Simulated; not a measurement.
# NMR crystallography of Na2SO4: given against relaxed positions

Start: an entry of the Crystallography Open Database (COD), taken as it stands.

```cif
data_Na2SO4
_symmetry_space_group_name_H-M 'Fddd:1'
_symmetry_Int_Tables_number 70
_cell_length_a 5.8500
_cell_length_b 9.7500
_cell_length_c 12.2900
_cell_angle_alpha 90.000
_cell_angle_beta 90.000
_cell_angle_gamma 90.000
loop_
_atom_site_label
_atom_site_type_symbol
_atom_site_symmetry_multiplicity
_atom_site_Wyckoff_symbol
_atom_site_fract_x
_atom_site_fract_y
_atom_site_fract_z
Na Na 16 f 0.5000 0.6890 0.5000
S S 8 a 0.0000 0.0000 0.0000
O O 32 h 0.8530 0.9110 0.9310
```

One atom of each set is listed; the run and its k-mesh use a cell of 14 atoms with edges of 7.84, 6.81, 5.69 Å.

Computed with an electronic-structure code: DFT, PBE, plane waves and PAW (field gradients read without the response of the frozen cores, which leaves them typically 4 to 6 % off), scalar-relativistic, 420 eV cutoff, Γ-centred 5×5×5 k-points, Fermi–Dirac smearing 0.02 eV.

The largest force at the start is 0.50 eV/Å. Relaxing the ions at fixed cell moves them by 0.047 Å at most (atom 4, Na) and 0.028 Å rms.

| site | moved (Å) | first shell before | first shell after | V_zz before (10²¹ V/m²) | η before |
| --- | --- | --- | --- | --- | --- |
| Na | 0.047 | 6 O at 2.32–2.48 Å | 6 O at 2.32–2.51 Å | -1.15 | 0.32 |
| S | 0.000 | 4 O at 1.49 Å | 4 O at 1.50 Å | -0.25 | 0.75 |
| O | 0.017 | 1 S at 1.49 Å | 1 S at 1.50 Å | 13.60 | 0.09 |

Task: How do the gradients change?

Result: 

```
site  V_zz after  η after  change of V_zz
  Na       -1.13     0.62           +0.02
   S        0.29     0.58               –
   O       13.99     0.10           +0.39
```

The largest change of V_zz along a kept axis is on O, from 13.60 to 13.99. In per cent, |V_zz| changes by -2 on Na, +3 on O (all sites that start above 0.5). Where |V_zz| stays above 0.1 and the axes keep their order, η moves most on Na, from 0.32 to 0.62. On S the largest principal value lies along another axis in the second run, so the two V_zz can't be compared directly.

Before: At this cell the principal stresses reach 5 GPa in size with PBE, which can matter for small gradients.

Run times: of two timed runs behind this (inputs of 14 atoms), the shorter needed 6.4 s of wall time and the longer 18 s, on one thread of AMD EPYC 9R45 (Zen 5). Launch command: `dft run input.yaml --threads 1 --pin off --max-ram 3072MiB --backend cpu --events-out ev --progress --plain --runs-dir out`. The hosts were shared, and the program was a development build.
